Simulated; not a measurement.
The system is TiW.

```
W Ti
1.0
     1.59373   -2.25463    0.00000
     1.59373    2.25463    0.00000
     0.00000    0.00000    4.46812
W Ti
1 1
Direct
  0.50000 0.50000 0.50000
  0.00000 0.00000 0.00000
```

The cell comes from a database or a generator and needn't be the stable form of this composition.

Base run:

| Item | Value |
| --- | --- |
| Program | unnamed code |
| Functional | PBEsol |
| Potentials or basis | all-electron LAPW, inner shells corrected to Dirac's equation |
| Cutoff | 281 eV (chosen from the basis error) |
| Basis error allowed | 0.001 eV/atom |
| k mesh | 10 × 10 × 6 |
| Occupations | fermi-dirac, width 0.05 eV |
| Spin | no spin polarisation |

Its results: pressure -5.2 GPa.

Q: After a change of settings the same cell gave: pressure 1.4 GPa. Which change was it?
A. potentials or basis from all-electron LAPW, inner shells corrected to Dirac's equation to all-electron LAPW, scalar-relativistic; k mesh from 10 × 10 × 6 to 8 × 8 × 4
B. potentials or basis from all-electron LAPW, inner shells corrected to Dirac's equation to all-electron PAW datasets made for the crystal
C. potentials or basis from all-electron LAPW, inner shells corrected to Dirac's equation to all-electron LAPW, non-relativistic
D. potentials or basis from all-electron LAPW, inner shells corrected to Dirac's equation to all-electron LAPW, scalar-relativistic

A: C.

Caveats: relativity is left out, which matters for the heavier elements (some runs).

The runs don't all hold the same shells in valence.

Run times: 5 timed runs behind this (PBEsol band structure; inputs of 2 atoms) took 64 s to 2.3 min of wall time each (median 2 min), on one thread of Intel Xeon at 2.5 GHz (Skylake/Cascade Lake). Launch command: `dft run input.yaml --threads 1 --pin off --max-ram 3072MiB --backend cpu --events-out ev --progress --plain --runs-dir out`. The hosts were shared, so the times are rough. The program was a development build.
